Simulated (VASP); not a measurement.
Crystal: Al2O3 (Corundum).

```
CELL_PARAMETERS angstrom
2.38025 1.37424 4.33187
-2.38025 1.37424 4.33187
0.00000 -2.74848 4.33187
ATOMIC_POSITIONS crystal
Al 0.85216 0.85216 0.85216
Al 0.64784 0.64784 0.64784
Al 0.14784 0.14784 0.14784
Al 0.35216 0.35216 0.35216
O 0.05668 0.75000 0.44332
O 0.75000 0.44332 0.05668
O 0.44332 0.05668 0.75000
O 0.94332 0.25000 0.55668
O 0.25000 0.55668 0.94332
O 0.55668 0.94332 0.25000
```

```yaml
Program: VASP 6.6.1
Task: single point
Functional: LDA
Potentials_or_basis: VASP PAW LDA potentials, release 64 (Al, O)
Cutoff: 900 eV
k_mesh: 7 × 7 × 7
Occupations: gaussian, width 0.05 eV
Spin: no spin polarisation
```

On this cell: pressure -4.5 GPa; largest force 0.128 eV/Å; band gap on the k mesh 6.17 eV, direct.

The same run follows on a disturbed copy (grid = ENCUT=900 k=7x7x7 ISMEAR=0 SIGMA=0.05 PREC=Accurate EDIFF=1e-08 LREAL=False ADDGRID=False LASPH=True; atoms moved at random, drawn with an rms of 0.1 Å):

```
Al O
1.0
     2.38025    1.37424    4.33187
    -2.38025    1.37424    4.33187
     0.00000   -2.74848    4.33187
Al O
4 6
Direct
  0.85096 0.82289 0.86173
  0.68172 0.63190 0.65411
  0.14640 0.13261 0.15556
  0.36422 0.36774 0.32506
  0.03519 0.75059 0.44420
  0.74598 0.45559 0.04589
  0.42562 0.06973 0.76415
  0.94490 0.25975 0.55521
  0.25122 0.54233 0.95721
  0.55804 0.92449 0.24149
```

**Question.** What changes?

**Answer.** The energy moves by +119.0 meV/atom; pressure 1.2 GPa; largest force 4.735 eV/Å; band gap on the k mesh 5.63 eV, direct.

Forces in eV/Å, atoms in the order of the input:
```
Al  -1.199  1.379  2.859
Al  -2.763 -0.099 -3.844
Al  -0.352  0.015  1.728
Al   0.359 -2.666 -1.250
O    0.374  1.092  1.835
O    1.385 -1.062  0.180
O    1.238  1.809 -1.468
O    1.738 -0.584 -1.572
O   -0.395  1.220 -0.081
O   -0.386 -1.106  1.613
```

Stress tensor (GPa, compression positive):
```
-2.36  2.32 -2.30
 2.32  3.02  1.27
-2.30  1.27  3.06
```

Caveats: an odd mesh through Γ misses points on the zone boundary, where band edges often lie.

Run times: of two timed runs behind this (LDA single point; inputs of 10 atoms), the shorter took 8 min of wall time and the longer 21 min, on one MPI rank of AMD EPYC 7R43 (Zen 3) or Intel Xeon Platinum 8488C (Sapphire Rapids). Launch command: `mpirun -np 1 vasp_std > vasp.out`. The hosts were shared with other jobs.
